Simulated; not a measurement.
Crystal: AgO.

```
Ag O
1.0
     5.85170    0.00000    0.00000
     0.00000    3.46740    0.00000
    -1.66388    0.00000    5.22528
Ag O
4 4
Direct
  0.50000 0.50000 0.00000
  0.50000 0.00000 0.50000
  0.00000 0.50000 0.50000
  0.00000 0.00000 0.00000
  0.29490 0.15300 0.71870
  0.70510 0.65300 0.78130
  0.70510 0.84700 0.28130
  0.29490 0.34700 0.21870
```

- Program: an electronic-structure code
- Task: relaxation of cell and atoms
- Functional: PBEsol
- Potentials or basis: built-in PAW
- Cutoff: 420 eV (not typed: the program's choice for these potentials)
- k mesh: 5 × 8 × 5
- Occupations: fermi-dirac, width 0.05 eV
- Spin: no spin polarisation

At the start: volume 13.25 Å³/atom.

Task: Where does the relaxation end?

Result: It ends after 11 steps and the volume is 13.33 Å³/atom (+0.5 %); space group P2_1/c (No. 14, to 0.05 Å).

The path:
```csv
step,energy change (eV),largest force (eV/Å),volume (Å³)
1,0.0000,0.4332,106.02
2,-0.0360,0.2439,105.84
3,-0.0482,0.0514,106.98
4,-0.0521,0.0096,106.06
5,-0.0511,0.0044,106.53
6,-0.0514,0.0026,106.47
7,-0.0540,0.0028,106.47
8,-0.0539,0.0035,106.56
9,-0.0543,0.0035,106.56
10,-0.0542,0.0004,106.60
11,-0.0544,0.0005,106.60
```

Final structure:
```
Ag O
1.0
     5.75783    0.00000   -0.04062
     0.00000    3.52830    0.00000
    -1.67346    0.00000    5.25911
Ag O
4 4
Direct
  0.50000 0.50000 0.00000
  0.50000 0.00000 0.50000
  0.00000 0.50000 0.50000
  0.00000 0.00000 0.00000
  0.29129 0.16880 0.71636
  0.70871 0.66880 0.78364
  0.70871 0.83120 0.28364
  0.29129 0.33120 0.21636
```

Caveat: the plane-wave basis is chosen anew once the cell has moved, so the energies of steps on either side of that aren't comparable; the pressure holds a Pulay correction of +0.5 GPa for the finite cutoff; the PAW data sets come from PBE, with cores solved anew for the run's functional, which leaves a small shift of forces and pressure.

Timing: the PBEsol cell relaxation behind this (8 atoms in its input) took 70 s of wall time on 4 threads of Arm Neoverse V2, with a peak memory of 0.64 GiB. The command was `dft run input.yaml --threads 4 --pin off --max-ram 11264MiB --backend cpu --events-out ev --progress --plain --runs-dir out`. The host was shared, so the time is rough. The program was a development build.
